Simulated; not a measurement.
The system is BiClO.

```
Bi Cl O
1.0
     3.88551    0.00000    0.00000
     0.00000    3.88551    0.00000
     0.00000    0.00000    7.34890
Bi Cl O
2 2 2
Direct
  0.00000 0.50000 0.67096
  0.50000 0.00000 0.32904
  0.50000 0.00000 0.85280
  0.00000 0.50000 0.14720
  0.50000 0.50000 0.50000
  0.00000 0.00000 0.50000
```

* Program: an electronic-structure code
* Task: relaxation of cell and atoms
* Functional: PBEsol
* Dispersion: D4
* Potentials or basis: built-in PAW
* Cutoff: 420 eV (not typed: the program's choice for these potentials)
* k mesh: 7 × 7 × 4
* Occupations: fermi-dirac, width 0.05 eV
* Spin: no spin polarisation

At the start: volume 18.49 Å³/atom.

Task: How do energy, volume and symmetry change on relaxing?

Result: It ends after 8 steps and the volume is 17.92 Å³/atom (-3.1 %); space group P4/nmm (No. 129, to 0.05 Å).

The path:
| step | energy change (eV) | largest force (eV/Å) | volume (Å³) |
| --- | --- | --- | --- |
| 1 | 0.0000 | 0.0919 | 110.95 |
| 2 | -0.0129 | 0.2254 | 106.75 |
| 3 | -0.0223 | 0.0694 | 108.04 |
| 4 | -0.0233 | 0.0134 | 108.02 |
| 5 | -0.0244 | 0.0083 | 107.62 |
| 6 | -0.0197 | 0.0081 | 107.62 |
| 7 | -0.0200 | 0.0030 | 107.51 |
| 8 | -0.0197 | 0.0030 | 107.51 |

Final structure:
```
Bi Cl O
1.0
     3.86739    0.00000    0.00000
     0.00000    3.86739    0.00000
     0.00000    0.00000    7.18833
Bi Cl O
2 2 2
Direct
  0.00000 0.50000 0.67524
  0.50000 0.00000 0.32476
  0.50000 0.00000 0.85593
  0.00000 0.50000 0.14407
  0.50000 0.50000 0.50000
  0.00000 0.00000 0.50000
```

The cell as given is a measured one (18.49 Å³/atom); PBEsol+D4 puts the equilibrium volume -3.1 % from it, thermal expansion not counted.

Caveat: the plane-wave basis is chosen anew once the cell has moved, so the energies of steps on either side of that aren't comparable; the PAW data sets come from PBE, with cores solved anew for the run's functional, which leaves a small shift of forces and pressure.

The PBEsol+D4 cell relaxation behind this (6 atoms in its input) took 10 s of wall time on 2 threads of AMD EPYC 9R45 (Zen 5), with a peak memory of 0.51 GiB. Command: `dft run input.yaml --threads 2 --pin off --max-ram 5632MiB --backend cpu --events-out ev --progress --plain --runs-dir out`. The host was shared, so the time is rough. The program was a development build.
